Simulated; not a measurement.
**Sr3SbN (Pm-3m) under strain**

Sr3SbN (Pm-3m) from a database of computed structures, relaxed with r2SCAN. Space group Pm-3m (No. 221), cubic; conventional cell a = 5.186 Å, 27.90 Å³ an atom. Around Sr lie 2 N at 2.59 Å and 4 Sb at 3.67 Å; around Sb lie 12 Sr at 3.67 Å; around N lie 6 Sr at 2.59 Å.

The axes x, y and z are those of this cell:
```
Sr Sb N
1.0
     5.18646    0.00000    0.00000
     0.00000    5.18646    0.00000
     0.00000    0.00000    5.18646
Sr Sb N
3 1 1
Direct
  0.00000 0.50000 0.50000
  0.50000 0.50000 0.00000
  0.50000 0.00000 0.50000
  0.00000 0.00000 0.00000
  0.50000 0.50000 0.50000
```

Unstrained: With r2SCAN the gap is 0.574 eV and direct, at Γ. With HSE06 the gap is 0.977 eV and direct, at Γ. Meshes: r2SCAN 6×6×6, HSE06 4×4×4. Strains are changes of length per length, and xy shears are angles. After each strain the atoms were relaxed again with r2SCAN in this cell and within any symmetry left, so distortions that break it or need a larger cell weren't tested; points keep the names that they have in the unstrained zone. No spin polarisation and no zero-point or thermal motion.

Changes of the least gap in eV (an overlap counts as a negative gap):
```csv
strain,volume change (%),space group,r2SCAN,HSE06,"energy rise, r2SCAN (meV/atom)"
isotropic +5.17 % on every length,+16.3,Pm-3m,+0.250,+0.180,90.0
uniaxial +3.98 % along z,+4.0,P4/mmm,-0.089,-0.098,13.5
"xy shear, engineering strain (angle) -2.97 %",0.0,Cmmm,-0.033,-0.039,3.1
```

Isotropic +5.17 % on every length. HSE06: the gap goes from 0.977 to 1.157 eV (+0.180 eV). Stress change with r2SCAN, compression positive: xx -5.50, yy -5.50, zz -5.50 GPa. For HSE06, dE_g/d ln V = 1.2 eV over this step.

Uniaxial +3.98 % along z, other directions held. HSE06: the gap goes from 0.977 to 0.879 eV (-0.098 eV); with r2SCAN the top three valence levels at Γ, degenerate before, become 2+1 from the top over 161 meV. Stress change with r2SCAN, compression positive: xx -0.74, yy -0.74, zz -3.61 GPa.

Xy shear, engineering strain (angle) -2.97 %. HSE06: the gap goes from 0.977 to 0.938 eV (-0.039 eV); with r2SCAN the top three valence levels at Γ, degenerate before, become 1+1+1 from the top over 60 meV. Stress change with r2SCAN, compression positive: xx +0.03, yy +0.03, zz 0.00, xy +1.19 GPa.

Spin-orbit coupling is left out, which matters wherever the heavy atoms make up the band edges.

The meshes of the hybrids are coarse, so their gaps aren't converged to the digits shown.

The splittings at Γ are without spin-orbit coupling, which is tenths of an eV in such compounds, regroups them and changes the shifts of the gap.

Wall-clock times with 5 atoms in the input: r2SCAN single point (4 runs), 4.7 to 11 s each; HSE06 single point (4 runs), 45 to 65 s each. They ran on 4 threads of Arm Neoverse V1. Launch command: `dft run input.yaml --threads 4 --pin off --max-ram 4608MiB --backend cpu --events-out ev --progress --plain --runs-dir out`. This isn't a like-for-like benchmark. The hosts were shared, and the program was a development build.
